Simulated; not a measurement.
# BAs (F-43m): from the first guess to the electronic structure

What volume does BAs (F-43m) take, and is it a metal or an insulator at this level? The pressure is brought towards zero step by step, and the electronic structure follows.

Program: an electronic-structure code. Level of theory: DFT PBE, scalar-relativistic, plane waves, PAW. These are calculated values, not measurements.

2 further runs of the same task are left out: 1 that didn't finish, 1 set aside as unsound or not needed. Runs told in other sessions of the task aren't counted.

**The experiment to reproduce.**

From “Thermal expansion coefficients of high thermal conducting BAs and BP materials”, 2019, arxiv:1906.04101, for a powder of BAs at 299.8 K: lattice constant a 4.77659 ± 0.000477 Å.

“Basic Physical Properties of Cubic Boron Arsenide”, 2019, arxiv:1911.11281 reports, for a bulk crystal of BAs at 300 K: band gap 1.82 eV (indirect).

The results are compared with them further down.

## 1. The starting structure

It takes space group F-43m (No. 216, cubic). Conventional cell: a = 4.793 Å, b = 4.793 Å, c = 4.793 Å, α = 90.00°, β = 90.00°, γ = 90.00°. B (site symmetry -43m) is surrounded by 4 As at 2.08 Å. Around As (site symmetry -43m) lie 4 B at 2.08 Å.

Structure file:

```cif
data_structure
_symmetry_space_group_name_H-M 'P 1'
_symmetry_Int_Tables_number 1
_cell_length_a 3.3891
_cell_length_b 3.3891
_cell_length_c 3.3891
_cell_angle_alpha 60.000
_cell_angle_beta 60.000
_cell_angle_gamma 60.000
_cell_volume 27.52
loop_
_atom_site_label
_atom_site_type_symbol
_atom_site_fract_x
_atom_site_fract_y
_atom_site_fract_z
_atom_site_occupancy
B1 B 0.00000 0.00000 0.00000 1
As1 As 0.75000 0.75000 0.75000 1
```

## 2. The first run

The input, input.yaml:

```yaml
crystal:
  lattice:
    - [0.0, 2.3964352742, 2.3964352742]
    - [2.3964352742, 0.0, 2.3964352742]
    - [2.3964352742, 2.3964352742, 0.0]
  atoms:
    - { symbol: B, position: [0.0, 0.0, 0.0] }
    - { symbol: As, position: [0.75, 0.75, 0.75] }
basis:
  ecutwfc: 420
  ecutrho_ratio: 4
kpoints:
  mp_grid: { grid: [12, 12, 12] }
hamiltonian:
  xc: pbe
scf:
  occupations: { method: gaussian, width: 0.05 }
output:
  forces: true
  stress: true
  eigenvalues: true
```

The run is started by

```
$ dft run input.yaml --threads 4 --pin off --max-ram 7168MiB --backend cpu --events-out ev --progress --plain --runs-dir out
```

Log:

```text
Warning: RAYON_NUM_THREADS=4 ignored (pool sized by the plan → 4); use --threads N
Engine: dft, aarch64-unknown-linux-gnu
Pseudopotentials: kind: paw
Pseudopotential: B, paw, valence charge 3, recommended cutoff 420 eV (normal), B.paw
Pseudopotential: As, paw, valence charge 15, recommended cutoff 420 eV (normal), As.paw
Functional definition: PBE
  parameter kappa = 0.804
  parameter beta = 0.06672455060314922
  exchange = pbe_x(kappa = kappa, mu = beta*pi^2/3)
  correlation = pbe_c(beta = beta)
Crystal: 2 atoms, lattice volume = 27.525 Å³
Basis set: ecut = 420 eV, 537 PW (Γ), exchange–correlation on 48×48×48 points (8 copies of the dense FFT grid, shifted against one another)
Bands: 13, of which v1, the nominal top of the filled ones, is band 9 counted from 1 (8 counted from 0)
Symmetry: 24 space group operations
Space group: F-43m (ITA 216), of the structure as read, at distance tolerance 3.0e-5 Å
k-points: 72 of 1728 (time reversal used)
Non-local potential: B, projectors of the file, l = 0: 2, l = 1: 2, l = 2: 1
Non-local potential: As, projectors of the file, l = 0: 2, l = 1: 2, l = 2: 3, l = 3: 1
PAW form: soft (Blöchl's): semilocal exchange-correlation on the pseudo side does not see the compensation charge
PAW one-centre angular grid: B, 110 points (default); XC on 64 Gauss nodes
PAW one-centre angular grid: As, 590 points (default); XC on 64 Gauss nodes
Initial density: superposition of atomic densities (neutral atoms: chi_scale 0, normalization atom), corrected by the library's trained network
Initial wavefunctions: pseudopotential atomic-orbital guess
Functional: x = pbe(κ = 0.804, μ = 0.2195149727645171), c = pbe(β = 0.06672455060314922)
SCF iter   1: F=—  HF=-5012.104037 eV  |F-HF|=—  |Δ(HF+E_count)|=         —  Δρ=7.62e-4  dr2=8.85e-5  ethr=1.77e-3  ⟨swp⟩=5.5  Hψ=5329  notcnv=0
preconditioner: auto → none  [insulator: Δε(μ)=1.203 eV  Ē_g=12.335 eV  σ=0.050 eV  W_gap=1.00  n_scr=8 (ndim 8)  ℏωp=20.0 eV  f_vac=0.001  D(μ)=0.00/eV (n_scr^D=0)  ε∞_Penn≈3.6]
SCF iter   2: F=—  HF=-5012.104070 eV  |F-HF|=—  |Δ(HF+E_count)|=   3.30e-5  Δρ=4.31e-4  dr2=3.08e-5  ethr=4.92e-7  ⟨swp⟩=2.8  Hψ=2232  notcnv=0
SCF iter   3: F=—  HF=-5012.104091 eV  |F-HF|=—  |Δ(HF+E_count)|=   2.08e-5  Δρ=2.43e-4  dr2=4.79e-6  ethr=1.71e-7  ⟨swp⟩=2.4  Hψ=1500  notcnv=0
SCF iter   4: F=—  HF=-5012.104116 eV  |F-HF|=—  |Δ(HF+E_count)|=   2.47e-5  Δρ=5.01e-5  dr2=9.77e-7  ethr=2.66e-8  ⟨swp⟩=2.0  Hψ=1584  notcnv=0
iter 5 did not close the SCF: its close was put off for the readings that it lacked (scf_convergence_deferred on its scf_iter line)
SCF iter   5: F=-5012.104115 eV  HF=-5012.104115 eV  |F-HF|=3.41e-8  |Δ(HF+E_count)|=   4.00e-7  Δρ=1.19e-5  dr2=4.91e-8  ethr=5.43e-9  ⟨swp⟩=2.0  Hψ=1571  notcnv=0
SCF iter   6: F=-5012.104115 eV  HF=-5012.104115 eV  |F-HF|=1.30e-8  |Δ(HF+E_count)|=   3.89e-9  Δρ=5.32e-6  dr2=8.79e-9  ethr=2.73e-10  ⟨swp⟩=2.3  Hψ=2870  notcnv=0
SCF 1 converged in 6 iterations: F = -5012.104115 eV  dr2 = 8.79e-9
SCF converged after 6 iterations
Free energy (F): -5012.104115 eV
Harris-Foulkes:  -5012.104115 eV  (|F-HF|=1.30e-8)
Internal energy: -5012.104115 eV  (E = F + TS)
E sigma→0 (E₀):  -5012.104115 eV
Fermi energy:    11.567772 eV
--- Per-component energies (eV) ---
  E_band       = -212.679308
  E_kinetic    = 151.639289
  E_local      = -1702.638153  (includes V_loc(G=0)·N_el)
  E_nonlocal   = -657.810013
  E_hartree    = 943.323463
  E_xc         = -111.271563
  E_vxc        = -117.452021  (∫ρ·V_xc dr)
  E_paw        = -1915.286674  (= ΣΔE_a)
  E_vpaw       = 226.938628  (= ΣTr[D̂ρ^β])
  E_aug_tail   = 0.000006  (compensation charges beyond the density's cutoff)
  E_ewald      = -1720.060469
  E_smearing   = -0.000000  (= −TS)
  E_closure    = 0.000000  (closes the sum)
  Σ components = -5012.104115   (vs F -5012.104115, Δ=0.00e0)
--- Forces (eV/Å), atoms counted from 1 ---
  atom   1  B     -0.00000000     0.00000000    -0.00000000
  atom   2  As    -0.00000000     0.00000000    -0.00000000
  max |Σ_I F_I| component: 5.93e-16 eV/Å
--- Stress (GPa, compression-positive) ---
        1.378717      -0.000000      -0.000000
        0.000000       1.378717       0.000000
       -0.000000       0.000000       1.378717
  P = ⅓ Tr σ = 1.3787 GPa (13.787 kbar)
--- Band table (eV; the first three rows and the last of 72) ---
  k-point 0: bands = ["-24.8306", "-24.8306", "-24.8306", "-24.8091", "-24.8091", "-4.3456", "10.9674", "10.9674", "10.9674", "14.2360", "14.2360", "14.2360", "15.5149"]
  k-point 1: bands = ["-24.8304", "-24.8301", "-24.8301", "-24.8091", "-24.8091", "-4.2324", "9.9329", "10.7516", "10.7516", "14.3659", "14.5207", "14.5207", "16.1624"]
  k-point 2: bands = ["-24.8298", "-24.8287", "-24.8287", "-24.8089", "-24.8089", "-3.8968", "8.0274", "10.2941", "10.2941", "14.2224", "15.1153", "15.1153", "17.5270"]
  k-point 71: bands = ["-24.8273", "-24.8237", "-24.8156", "-24.8117", "-24.8061", "-0.0612", "2.9606", "5.5472", "5.8394", "16.2310", "16.8545", "17.7620", "17.9530"]
```

It took 0.74 s on 4 threads of Arm Neoverse V2, shared host; peak memory 0.31 GiB.

Read off: volume 13.762 Å³/atom, pressure 1.38 GPa, gap on the mesh 1.20 eV.

## 3. Volume 13.889 Å³/atom

Edit input.yaml of step 2 so:

```diff
@@ -2,5 +2,5 @@
   lattice:
-    - [0.0, 2.3964352742, 2.3964352742]
-    - [2.3964352742, 0.0, 2.3964352742]
-    - [2.3964352742, 2.3964352742, 0.0]
+    - [0.0, 2.4037551284, 2.4037551284]
+    - [2.4037551284, 0.0, 2.4037551284]
+    - [2.4037551284, 2.4037551284, 0.0]
   atoms:
```

The run is started by

```
$ dft run input.yaml --threads 4 --pin off --max-ram 7168MiB --backend cpu --events-out ev --progress --plain --runs-dir out
```

Log:

```text
Warning: RAYON_NUM_THREADS=4 ignored (pool sized by the plan → 4); use --threads N
[... 9 set-up lines as earlier in the session ...]
Crystal: 2 atoms, lattice volume = 27.778 Å³
Basis set: ecut = 420 eV, 537 PW (Γ), exchange–correlation on 48×48×48 points (8 copies of the dense FFT grid, shifted against one another)
Bands: 13, of which v1, the nominal top of the filled ones, is band 9 counted from 1 (8 counted from 0)
[... 2 set-up lines as earlier in the session ...]
k-points: 72 of 1728 (time reversal used)
[... 8 set-up lines as earlier in the session ...]
SCF iter   1: F=—  HF=-5012.105254 eV  |F-HF|=—  |Δ(HF+E_count)|=         —  Δρ=7.29e-4  dr2=7.36e-5  ethr=1.77e-3  ⟨swp⟩=5.6  Hψ=5337  notcnv=0
preconditioner: auto → none  [insulator: Δε(μ)=1.212 eV  Ē_g=12.263 eV  σ=0.050 eV  W_gap=1.00  n_scr=8 (ndim 8)  ℏωp=19.9 eV  f_vac=0.001  D(μ)=0.00/eV (n_scr^D=0)  ε∞_Penn≈3.6]
SCF iter   2: F=—  HF=-5012.105265 eV  |F-HF|=—  |Δ(HF+E_count)|=   1.16e-5  Δρ=4.20e-4  dr2=2.92e-5  ethr=4.09e-7  ⟨swp⟩=2.8  Hψ=2219  notcnv=0
SCF iter   3: F=—  HF=-5012.105284 eV  |F-HF|=—  |Δ(HF+E_count)|=   1.90e-5  Δρ=2.41e-4  dr2=4.32e-6  ethr=1.62e-7  ⟨swp⟩=2.7  Hψ=1555  notcnv=0
SCF iter   4: F=—  HF=-5012.105309 eV  |F-HF|=—  |Δ(HF+E_count)|=   2.50e-5  Δρ=5.38e-5  dr2=1.17e-6  ethr=2.40e-8  ⟨swp⟩=2.0  Hψ=1584  notcnv=0
iter 5 did not close the SCF: its close was put off for the readings that it lacked (scf_convergence_deferred on its scf_iter line)
SCF iter   5: F=-5012.105309 eV  HF=-5012.105309 eV  |F-HF|=6.04e-8  |Δ(HF+E_count)|=   5.99e-7  Δρ=1.40e-5  dr2=7.23e-8  ethr=6.52e-9  ⟨swp⟩=2.0  Hψ=1567  notcnv=0
SCF iter   6: F=-5012.105309 eV  HF=-5012.105309 eV  |F-HF|=1.90e-8  |Δ(HF+E_count)|=   1.31e-8  Δρ=6.49e-6  dr2=1.40e-8  ethr=4.02e-10  ⟨swp⟩=2.9  Hψ=2965  notcnv=0
SCF 1 converged in 6 iterations: F = -5012.105309 eV  dr2 = 1.40e-8
SCF converged after 6 iterations
Free energy (F): -5012.105309 eV
Harris-Foulkes:  -5012.105309 eV  (|F-HF|=1.90e-8)
Internal energy: -5012.105309 eV  (E = F + TS)
E sigma→0 (E₀):  -5012.105309 eV
Fermi energy:    11.428229 eV
--- Per-component energies (eV) ---
  E_band       = -214.858935
  E_kinetic    = 151.242650
  E_local      = -1710.642781  (includes V_loc(G=0)·N_el)
  E_nonlocal   = -657.826713
  E_hartree    = 946.347627
  E_xc         = -111.125795
  E_vxc        = -117.259462  (∫ρ·V_xc dr)
  E_paw        = -1915.277718  (= ΣΔE_a)
  E_vpaw       = 226.937010  (= ΣTr[D̂ρ^β])
  E_aug_tail   = 0.000006  (compensation charges beyond the density's cutoff)
  E_ewald      = -1714.822584
  E_smearing   = -0.000000  (= −TS)
  E_closure    = 0.000000  (closes the sum)
  Σ components = -5012.105309   (vs F -5012.105309, Δ=0.00e0)
--- Forces (eV/Å), atoms counted from 1 ---
  atom   1  B     -0.00000000     0.00000000    -0.00000000
  atom   2  As     0.00000000     0.00000000    -0.00000000
  max |Σ_I F_I| component: 4.44e-16 eV/Å
--- Stress (GPa, compression-positive) ---
        0.147698       0.000000      -0.000000
       -0.000000       0.147698       0.000000
       -0.000000       0.000000       0.147698
  P = ⅓ Tr σ = 0.1477 GPa (1.477 kbar)
--- Band table (eV; the first three rows and the last of 72) ---
  k-point 0: bands = ["-24.9632", "-24.9632", "-24.9632", "-24.9424", "-24.9424", "-4.4074", "10.8231", "10.8231", "10.8231", "14.0805", "14.0805", "14.0805", "15.2554"]
  k-point 1: bands = ["-24.9630", "-24.9627", "-24.9627", "-24.9424", "-24.9424", "-4.2952", "9.7920", "10.6097", "10.6097", "14.1940", "14.3623", "14.3623", "15.9204"]
  k-point 2: bands = ["-24.9624", "-24.9614", "-24.9614", "-24.9423", "-24.9423", "-3.9625", "7.8975", "10.1565", "10.1565", "14.0354", "14.9520", "14.9520", "17.3027"]
  k-point 71: bands = ["-24.9600", "-24.9565", "-24.9487", "-24.9449", "-24.9396", "-0.1747", "2.8577", "5.4581", "5.7482", "16.0844", "16.6603", "17.5976", "17.7516"]
```

Run time: 0.74 s. Hardware: 4 threads of Arm Neoverse V2, shared host; peak memory 0.31 GiB.

Read off: volume 13.889 Å³/atom, pressure 0.15 GPa, mesh gap 1.21 eV.

## 4. The cell, before and after

How the cell compares, before and after:

| cell as typed | before | after | change |
| --- | --- | --- | --- |
| a (Å) | 3.389 | 3.399 | +0.3 % |
| b (Å) | 3.389 | 3.399 | +0.3 % |
| c (Å) | 3.389 | 3.399 | +0.3 % |
| volume (Å³/atom) | 13.762 | 13.889 | +0.9 % |
| shortest distance (Å) | 2.075 | 2.082 | +0.3 % |
| space group | F-43m | F-43m | same |

(Part 1 of 2 ends here.)
